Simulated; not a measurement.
BI3: calculated against measured nuclear parameters

Cell of run 1: a COD entry.

Space group P6_3/m (No. 176); a = 6.9909, c = 7.3642 Å, γ = 120.00°.

```csv
site,Wyckoff,site symmetry,x,y,z
B,2c,-6..,0.3333,0.6667,0.2500
I,6h,m..,0.0393,0.3570,0.2500
```

One atom of each set is listed.

All runs are DFT with the program (plane waves and PAW, scalar-relativistic unless spin–orbit coupling is named, Γ-centred meshes, Fermi–Dirac smearing) in this cell.

Run 1: PBE, atoms as given; 420 eV, 5×5×4 k-points, smearing 0.02 eV.
Run 2: PBE, atoms relaxed; 420 eV, 5×5×4 k-points, smearing 0.02 eV.
Run 3: r2SCAN, at the relaxed atoms; 500 eV, 5×5×4 k-points, smearing 0.02 eV.
Run 4: PBE with spin–orbit coupling, at the relaxed atoms; 420 eV, 5×5×4 k-points, smearing 0.02 eV.
Run 5: LDA, at the relaxed atoms; 420 eV, 5×5×4 k-points, smearing 0.02 eV.

Relaxed positions (PBE, cell held):

B (0.3333, 0.6667, 0.2500)
I (0.0398, 0.3536, 0.2500)

The measured V_zz are derived from measured couplings with the nuclear moments that the source uses.

Problem. Give |V_zz| at I for each run, and set them against experiment.

Solution. 

```
   quantity       unit  measured  run 1  run 2  run 3  run 4  run 5
|V_zz| at I  10²¹ V/m²     71.29   69.3   70.4   70.4   69.8   68.9
```

The runs' values of the |V_zz| at I lie within 2 % of one another and miss by -1 % to -3 %.

**Where the measured values come from.**

“Density functional theory-based electric field gradient database”, 2020, arXiv:2005.09255 quotes: |V_zz| at I 71.29 × 10²¹ V/m².

The runs hold the atoms at rest, while the measurements include thermal motion.

With these PAW files V_zz is typically within 2 to 3 % of all-electron values, but misses above 10 % occur on I. In run 5 the atoms aren't at the calculated equilibrium (largest force 0.27 eV/Å).

Cost: 5 timed runs behind this (inputs of 8 atoms) took 7.7 to 46 s of wall time each (median 12 s), on 4 threads of Intel Xeon Platinum 8488C (Sapphire Rapids). Launch command: `dft run input.yaml --threads 4 --pin off --max-ram 8192MiB --backend cpu --events-out ev --progress --plain --runs-dir out`. The hosts were shared with other jobs. The program was a development build.
